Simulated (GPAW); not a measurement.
Wanted: an ASE script for a GPAW 26.7.0 run.

* Task: equation of state
* Functional: vdW-DF
* Potentials or basis: GPAW PAW data sets (gpaw-data 1.2.1)
* Cutoff: 600 eV
* Basis: pw
* k mesh: 6 × 6 × 4
* Occupations: fermi-dirac, width 0.05 eV
* Spin: no spin polarisation
* Maxiter: 150
* Eos scales: [0.94, 0.96, 0.98, 1.0, 1.02, 1.04, 1.06]

The structure of PtSe2 (Sudovikovite) lies in PtSe2.cif:

```cif
data_PtSe2
_cell_length_a 3.72400000
_cell_length_b 3.72400000
_cell_length_c 5.06200000
_cell_angle_alpha 90.00000000
_cell_angle_beta 90.00000000
_cell_angle_gamma 120.00000000
_space_group_name_H-M_alt 'P1'
_space_group_name_Hall 'P 1'
_space_group_IT_number 1
loop_
_space_group_symop_operation_xyz
'x,y,z'
loop_
_atom_site_label
_atom_site_type_symbol
_atom_site_symmetry_multiplicity
_atom_site_Wyckoff_symbol
_atom_site_fract_x
_atom_site_fract_y
_atom_site_fract_z
_atom_site_occupancy
Pt1 Pt 1 a 0.0000000000 0.0000000000 0.0000000000 1
Se1 Se 1 a 0.6666666667 0.3333333333 0.7500000000 1
Se2 Se 1 a 0.3333333333 0.6666666667 0.2500000000 1
```

One way to write it, as run:

run.py

```python
from ase.eos import EquationOfState
from ase.io import Trajectory, read
from ase.units import GPa
from gpaw import GPAW, PW

atoms = read('PtSe2.cif')

traj = Trajectory('eos.traj', 'w')
volumes, energies = [], []
for x in [0.94, 0.96, 0.98, 1.0, 1.02, 1.04, 1.06]:
    a = atoms.copy()
    a.set_cell(atoms.cell * x**(1 / 3), scale_atoms=True)
    calc = GPAW(mode=PW(600),
                xc={'name': 'vdW-DF', 'backend': 'libvdwxc'},
                kpts={'size': (6, 6, 4), 'gamma': True},
                occupations={'name': 'fermi-dirac', 'width': 0.05},
                nbands=26,
                convergence={'density': 1e-05, 'energy': 1e-05},
                maxiter=150,
                txt=f'eos-{x:.2f}.txt')
    a.calc = calc
    energies.append(a.get_potential_energy(force_consistent=True))
    volumes.append(a.get_volume())
    calc.write(f'eos-{x:.2f}.gpw')
    traj.write(a)
    print(f'{x:.2f} {volumes[-1]:10.4f} A^3 {energies[-1]:14.6f} eV', flush=True)

v0, e0, B = EquationOfState(volumes, energies, eos='birchmurnaghan').fit()
print(f'V0 = {v0:.4f} A^3, E0 = {e0:.6f} eV, B0 = {B / GPa:.2f} GPa')
```

Potentials or basis: GPAW PAW data sets (gpaw-data 1.2.1), pw.

The run is started by

```console
$ OMP_NUM_THREADS=1 python run.py
```

Results of the run:

```json
{
  "Equilibrium volume": "22.80 Å³/atom (rough: see the caveat)",
  "Bulk modulus at fixed shape and positions": "96 GPa (rough)"
}
```

Caveat: the minimum lies near or beyond the end of the volumes run; the cell was scaled at fixed shape and fractional positions, which overstates the stiffness of a crystal with free parameters, most of all of layers and chains; the PAW data sets were made with another functional, which shifts forces and pressure a little.

It took 2.2 min on 1 thread of AMD EPYC 7B13 (Zen 3), with other jobs on the host, peak memory 0.34 GiB.
